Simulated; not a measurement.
InP: a jump of Ag

Theory: DFT PBEsol, scalar-relativistic, plane waves, PAW. Run with 420 eV cutoff, 2×2×2 k-mesh, Gaussian smearing of 0.02 eV, no spin polarisation.

In a supercell of 12 host sites with charge +1, interstitial Ag hops to an equivalent place, moving 3.41 Å between the relaxed ends. Climbing-image nudged elastic band at fixed cell with images 0 (start) to 6 (end), the path measured over all atoms, converged to 0.05 eV/Å; the order of the saddle wasn't checked, and the small cell leaves errors of about a tenth of an eV.

Command:

```bash
dft run input.yaml --threads 4 --pin off --max-ram 10240MiB --backend cpu --events-out ev --progress --plain --runs-dir out
```

Input:

```yaml
crystal:
  lattice:
    - [0.0, 0.0, 6.8109863101]
    - [0.0, 7.185734029, 0.0]
    - [-6.223028214, -3.5928670145, 0.0]
  atoms:
    - { symbol: In, position: [0.5058224115, 0.3346761126, 0.3347193316] }
    - { symbol: In, position: [0.5057337545, 0.9999971307, 0.6653977569] }
    - { symbol: In, position: [0.5057395956, 0.6653607385, 1.0000357177] }
    - { symbol: In, position: [-0.0058322714, 0.6504504379, 0.6504258278] }
    - { symbol: In, position: [-0.005860741, 0.3495217128, 0.9999642823] }
    - { symbol: In, position: [-0.0059406019, 0.9999519984, 0.3495186396] }
    - { symbol: P, position: [0.875593978, 0.3226738463, 0.3226608253] }
    - { symbol: P, position: [0.8754881557, 1.0000028693, 0.6773213965] }
    - { symbol: P, position: [0.8755130835, 0.677260743, 0.9999626658] }
    - { symbol: P, position: [0.3740649525, 0.6665534776, 0.6666076365] }
    - { symbol: P, position: [0.3740549726, 0.3334689911, 1.0000678334] }
    - { symbol: P, position: [0.3740107996, 1.000010442, 0.3335141079] }
    - { symbol: Ag, position: [0.212352546, 2.40177e-05, 9.33262e-05] }
total_charge: 1
basis:
  ecutwfc: 420
  xc_grid: 2
kpoints:
  mp_grid: { grid: [2, 2, 2], shift: [0.0, 0.0, 0.0] }
hamiltonian:
  xc: pbesol
scf:
  occupations: { method: gaussian, width: 0.02 }
output:
  forces: true
neb:
  images: 5
  f_tol: 0.05
  max_iterations: 70
  order_check: false
  final_atoms:
    - { symbol: In, position: [0.494139259, 0.3495574304, 0.3495217128] }
    - { symbol: In, position: [0.4941677286, 1.00002461, 0.6504504379] }
    - { symbol: In, position: [0.4940593981, 0.6504333587, 0.9999519984] }
    - { symbol: In, position: [0.0057395956, 0.6653250208, 0.6653607385] }
    - { symbol: In, position: [0.0057337545, 0.3345993738, 0.9999971307] }
    - { symbol: In, position: [0.0058224115, 0.999956781, 0.3346761126] }
    - { symbol: P, position: [0.8740549726, 0.3334011576, 0.3334689911] }
    - { symbol: P, position: [0.8740649525, 0.9999458412, 0.6665534776] }
    - { symbol: P, position: [0.8740107996, 0.6664963341, 1.000010442] }
    - { symbol: P, position: [0.3755130835, 0.6772980772, 0.677260743] }
    - { symbol: P, position: [0.3754881557, 0.3226814728, 1.0000028693] }
    - { symbol: P, position: [0.375593978, 1.000013021, 0.3226738463] }
    - { symbol: Ag, position: [-0.287647454, -6.93085e-05, 2.40177e-05] }
```

Course of the band:

| iteration | largest band force (eV/Å) | climbing image | energies over image 0 (eV) |
| --- | --- | --- | --- |
| 1 | 2.635 | none | 0.000 0.306 0.982 1.337 0.917 0.274 0.000 |
| 2 | 0.306 | 3 | 0.000 0.149 0.388 0.493 0.400 0.161 0.000 |
| 3 | 0.062 | 3 | 0.000 0.139 0.364 0.472 0.369 0.141 0.000 |
| 4 | 0.018 | 3 | 0.000 0.140 0.365 0.470 0.363 0.138 0.000 |

Final band:

```tsv
image	path (Å)	E − E(0) (eV)	Ag x (Å)	Ag y (Å)	Ag z (Å)	force on Ag (eV/Å)
0	0.00	0.000	-0.001	0.000	1.446	0.00
1	0.59	0.140	0.000	0.000	0.889	0.39
2	1.18	0.365	0.000	0.000	0.299	0.28
3	1.77	0.470	0.000	0.000	-0.279	0.00
4	2.34	0.363	0.000	0.000	-0.835	0.31
5	2.91	0.138	0.000	0.000	-1.396	0.37
6	3.48	0.000	0.000	-0.001	-1.959	0.00
```

Barrier 0.47 eV. It took 3.1 min on 4 threads of Intel(R) Xeon(R) Processor @ 2.50GHz (Skylake/Cascade Lake), on a shared host, peak memory 1.7 GiB.